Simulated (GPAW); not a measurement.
CaF2 in GPAW: the effect of strain

CaF2:

```xyz
3
Lattice="3.7496 0.0000 0.0000 0.0000 3.7496 0.0000 0.0000 0.0000 3.0229" Properties=species:S:1:pos:R:3 pbc="T T T"
Ca    0.0000    0.0000    1.5114
F     1.8748    0.0000    0.0000
F     0.0000    1.8748    0.0000
```

The cell comes from a database or a generator and needn't be the stable form of this composition.

Alike in all runs:

```yaml
Program: GPAW 26.7.0
Task: single point
Functional: PBE
Potentials_or_basis: GPAW PAW data sets (gpaw-data 1.2.1)
Cutoff: 800 eV
Basis: pw
k_mesh: 7 × 7 × 9
Occupations: fermi-dirac, width 0.05 eV
Spin: no spin polarisation
Maxiter: 150
```

```csv
strain,gap on the mesh (eV),pressure (GPa)
0,5.22,-1.3
-0.04,5.16,2.0
0.01,?,?
```

What does the run with strain 0.01 give?

gap on the mesh 5.23 eV; pressure -2.0 GPa.

Caveats: the density grid can change from cell to cell, which puts small steps into energies and stress; an odd mesh through Γ misses points on the zone boundary, where band edges often lie.

Time and hardware: 3 timed runs behind this (PBE single point; inputs of 3 atoms) took 53 to 57 s of wall time each, on one thread of Arm Neoverse N1 or Arm Neoverse V1. The hosts were shared, so the times are rough.
